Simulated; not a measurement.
Strain and the gap of RuP2 (Pnnm)

A 6-atom cell of RuP2 (Pnnm) from a materials database, relaxed with r2SCAN. Space group Pnnm (No. 58), orthorhombic; conventional cell a = 5.117 Å, b = 5.902 Å, c = 2.896 Å, 14.58 Å³ an atom. Around P lie 1 P at 2.24 Å and 3 Ru at 2.36–2.37 Å; around Ru lie 6 P at 2.36–2.37 Å.

The axes x, y and z are those of this cell:
```yaml
crystal:
  lattice:
    - [5.11675, 0.00000, 0.00000]
    - [0.00000, 5.90234, 0.00000]
    - [0.00000, 0.00000, 2.89608]
  atoms:
    - { symbol: P, position: [0.33716, 0.87354, 0.50000] }
    - { symbol: P, position: [0.66284, 0.12646, 0.50000] }
    - { symbol: P, position: [0.16284, 0.37354, 0.00000] }
    - { symbol: P, position: [0.83716, 0.62646, 0.00000] }
    - { symbol: Ru, position: [0.50000, 0.50000, 0.50000] }
    - { symbol: Ru, position: [0.00000, 0.00000, 0.00000] }
```

Unstrained: With PBE the valence top lies at k = (-1/2, -1/2, 0.141) and the conduction bottom at Γ–Z (0.44 of the way from Γ), 0.479 eV higher; the smallest vertical gap, at Γ–T (0.50 of the way from Γ), is 0.960 eV. The r2SCAN gap is indirect, 0.618 eV (k = (-1/2, -1/2, 0.141) to Γ–Z (0.44 of the way from Γ)), below the direct gap of 1.129 eV at Γ–T (0.50 of the way from Γ). The HSE06 gap is indirect, 1.057 eV (k = (-1/2, -1/2, 0.141) to Γ–Z (0.44 of the way from Γ)), below the direct gap of 1.788 eV at Γ–T (0.50 of the way from Γ). Meshes: PBE 6×4×8, r2SCAN 6×4×8, HSE06 4×4×6. Strains are changes of length per length, and xy shears are angles. After each strain the atoms were relaxed again with r2SCAN within the symmetry that the strain leaves, so tilts or polar shifts that break it weren't tested; points keep the names that they have in the unstrained zone. The values are computed, spin-unpolarised, and not measurements.

Changes of the least gap in eV (an overlap counts as a negative gap):
```tsv
strain	volume change (%)	space group	PBE	r2SCAN	HSE06	energy rise, r2SCAN (meV/atom)
isotropic +0.39 % on every length	+1.2	Pnnm	+0.006	+0.005	+0.005	1.3
xy shear, engineering strain (angle) -5.42 %	-0.1	P2/m	-0.293	-0.309	-0.340	23.6
isotropic +2.23 % on every length	+6.8	Pnnm	+0.025	+0.022	+0.020	38.3
```

Isotropic +0.39 % on every length. HSE06: the gap goes from 1.057 to 1.062 eV (+0.005 eV). Stress change with r2SCAN, compression positive: xx -2.52, yy -2.53, zz -1.90 GPa. For HSE06, dE_g/d ln V = 0.4 eV over this step.

Xy shear, engineering strain (angle) -5.42 %. HSE06: the gap goes from 1.057 to 0.717 eV (-0.340 eV); the edges go from (-1/2, -1/2, 0.141) → Γ–Z (0.44) to (-1/2, -1/2, 0.133) → Γ–Z (0.45). Stress change with r2SCAN, compression positive: xx +0.38, yy +0.63, zz +0.21, xy +9.52 GPa.

Isotropic +2.23 % on every length. HSE06: the gap goes from 1.057 to 1.077 eV (+0.020 eV); the edges go from (-1/2, -1/2, 0.141) → Γ–Z (0.44) to (-1/2, -1/2, 0.143) → Γ–Z (0.45). Stress change with r2SCAN, compression positive: xx -12.66, yy -12.45, zz -9.55 GPa.

The runs are scalar-relativistic, without spin-orbit coupling.

Where an edge lies off the special points, it is a point of the mesh or the k point where a search put PBE's edge or least direct gap, reused for the other functionals, whose own edges may lie a little apart.

Coordinates of k points refer to the reciprocal vectors of the primitive cell of the runs.

The meshes of the hybrids are coarse, so their gaps aren't converged to the digits shown.

Wall time of the runs with 6 atoms in the input: PBE single point (4 runs), 1.8 to 1.9 s each; r2SCAN single point (4 runs), 3.5 to 4.7 s each; HSE06 single point (4 runs), 71 to 77 s each. They ran on 4 threads of Intel Xeon 6975P-C (Granite Rapids). Launch command: `dft run input.yaml --threads 4 --pin off --max-ram 4608MiB --backend cpu --events-out ev --progress --plain --runs-dir out`. The times give a sense of scale, and aren't a controlled comparison. The hosts were shared, and the program was a development build.
